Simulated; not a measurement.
The system is Li2O.

```
CELL_PARAMETERS angstrom
0.00000 2.32685 2.32685
2.32685 0.00000 2.32685
2.32685 2.32685 0.00000
ATOMIC_POSITIONS crystal
O 0.00000 0.00000 0.00000
Li 0.25000 0.25000 0.25000
Li 0.75000 0.75000 0.75000
```

The cell comes from a database or a generator and needn't be the stable form of this composition.

| Quantity | Value |
| --- | --- |
| Program | unnamed code |
| Task | relaxation of cell and atoms |
| Functional | PBEsol |
| Potentials or basis | built-in PAW |
| Cutoff | 420 eV (not typed: the program's choice for these potentials) |
| k mesh | 10 × 10 × 10 |
| Occupations | fermi-dirac, width 0.05 eV |
| Spin | no spin polarisation |

At the start: volume 8.40 Å³/atom.

Where does the relaxation end?

It ends after 7 steps and the volume is 8.01 Å³/atom (-4.7 %); space group Fm-3m (No. 225, to 0.05 Å).

The path:
```tsv
step	energy change (eV)	largest force (eV/Å)	volume (Å³)
1	0.0000	0.0000	25.20
2	-0.0086	0.0000	24.81
3	-0.0169	0.0000	24.04
4	-0.0168	0.0000	24.08
5	-0.0139	0.0000	24.08
6	-0.0142	0.0000	24.02
7	-0.0139	0.0000	24.02
```

Final structure:
```
O Li
1.0
     0.00000    2.28998    2.28998
     2.28998    0.00000    2.28998
     2.28998    2.28998    0.00000
O Li
1 2
Cartesian
  0.0000 0.0000 0.0000
  1.1450 1.1450 1.1450
  3.4350 3.4350 3.4350
```

Caveat: the plane-wave basis is chosen anew once the cell has moved, so the energies of steps on either side of that aren't comparable; the pressure holds a Pulay correction of +0.6 GPa for the finite cutoff; the PAW data sets come from PBE, with cores solved anew for the run's functional, which leaves a small shift of forces and pressure.

Timing: the PBEsol cell relaxation behind this (3 atoms in its input) took 1.4 s of wall time on 2 threads of AMD EPYC 9R05 (Zen 5), with a peak memory of 0.36 GiB. Launch command: `dft run input.yaml --threads 2 --pin off --max-ram 5632MiB --backend cpu --events-out ev --progress --plain --runs-dir out`. The host was shared with other jobs. The program was a development build.
